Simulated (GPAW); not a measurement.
## Cu2O (Cuprite): equation of state with rSCAN+D4

Crystal: Cu2O (Cuprite).

```
CELL_PARAMETERS angstrom
4.26000 0.00000 0.00000
0.00000 4.26000 0.00000
0.00000 0.00000 4.26000
ATOMIC_POSITIONS crystal
Cu 0.75000 0.25000 0.75000
Cu 0.25000 0.75000 0.75000
Cu 0.25000 0.25000 0.25000
Cu 0.75000 0.75000 0.25000
O 0.50000 0.50000 0.50000
O 0.00000 0.00000 0.00000
```

```yaml
Program: GPAW 26.7.0
Task: equation of state
Functional: rSCAN
Dispersion: D4
Potentials_or_basis: GPAW PAW data sets (gpaw-data 1.2.1)
Cutoff: 800 eV
Basis: pw
k_mesh: 5 × 5 × 5
Occupations: fermi-dirac, width 0.05 eV
Spin: no spin polarisation
Maxiter: 150
Eos_scales: "[0.94, 0.96, 0.98, 1.0, 1.02, 1.04, 1.06]"
```

```json
{"Equilibrium volume": "12.81 Å³/atom (rough: see the caveat)", "Bulk modulus": "133 GPa (rough)"}
```

Energy against volume, from the lowest point:
```
volume (Å³/atom)  energy (meV/atom)
          12.112              17.35
          12.369               6.54
          12.627               0.97
          12.885               0.00
          13.142               3.19
          13.400              10.20
          13.658              20.39
```

It took 8.6 min on 1 thread of AMD EPYC 9R14 (Zen 4), with other jobs on the host, peak memory 0.86 GiB.

Caveat: with these Cu and Au data sets, volumes or pressures lay over 1.5 % or 2 GPa off other programs in two to four cells of ten; the PAW data sets were made with another functional, which shifts forces and pressure a little; the run has no spin polarisation.
